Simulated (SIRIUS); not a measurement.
Input of a SIRIUS 7.12.0 run:

File sirius.json:

```json
{
  "control": {
    "processing_unit": "cpu",
    "verbosity": 2,
    "num_bands_to_print": 23,
    "print_forces": true,
    "print_stress": true
  },
  "parameters": {
    "electronic_structure_method": "pseudopotential",
    "xc_functionals": ["XC_GGA_X_PBE_SOL", "XC_GGA_C_PBE_SOL"],
    "gk_cutoff": 9.4,
    "pw_cutoff": 18.8,
    "ngridk": [9, 9, 9],
    "shiftk": [0, 0, 0],
    "smearing": "fermi_dirac",
    "smearing_width": 0.0018374661,
    "num_bands": 23,
    "num_mag_dims": 0,
    "num_dft_iter": 100,
    "energy_tol": 1e-08,
    "density_tol": 1e-06
  },
  "iterative_solver": {
    "type": "davidson",
    "min_tolerance": 1e-10
  },
  "mixer": {
    "type": "anderson",
    "beta": 0.7,
    "max_history": 8
  },
  "settings": {
    "tol_ne": 1e-10,
    "pseudo_grid_cutoff": 6.5
  },
  "unit_cell": {
    "lattice_vectors": [
      [1.0, 0.0, 0.0],
      [0.0, 1.0, 0.0],
      [0.0, 0.0, 1.0]
    ],
    "lattice_vectors_scale": 5.8868786029,
    "atom_coordinate_units": "lattice",
    "atom_types": ["Rh", "Ti"],
    "atom_files": {
      "Rh": "Rh.json",
      "Ti": "Ti.json"
    },
    "atoms": {
      "Rh": [
        [-0.009381, 0.009052, 0.015453]
      ],
      "Ti": [
        [0.507496, 0.497384, 0.48607]
      ]
    }
  }
}
```

Potentials or basis: PseudoDojo 0.4.1 PBEsol standard (scalar relativistic).

Launch:

```sh
$ upf_to_json Rh.upf
$ upf_to_json Ti.upf
$ OMP_NUM_THREADS=1 sirius.scf --input=sirius.json --output=out.json --task=0
```

(1) Predict the pressure.

(2) What does it give for the largest force?

(3) What does it give for the band gap on the k mesh?

Results:

(1) -7.3 GPa.

(2) 0.403 eV/Å.

(3) none (metal or under the smearing width).

Timing: the PBEsol single point behind this (2 atoms in its input) took 4 min of wall time on one thread of Intel Xeon 6975P-C (Granite Rapids). The host was shared with other jobs, which can slow a run.
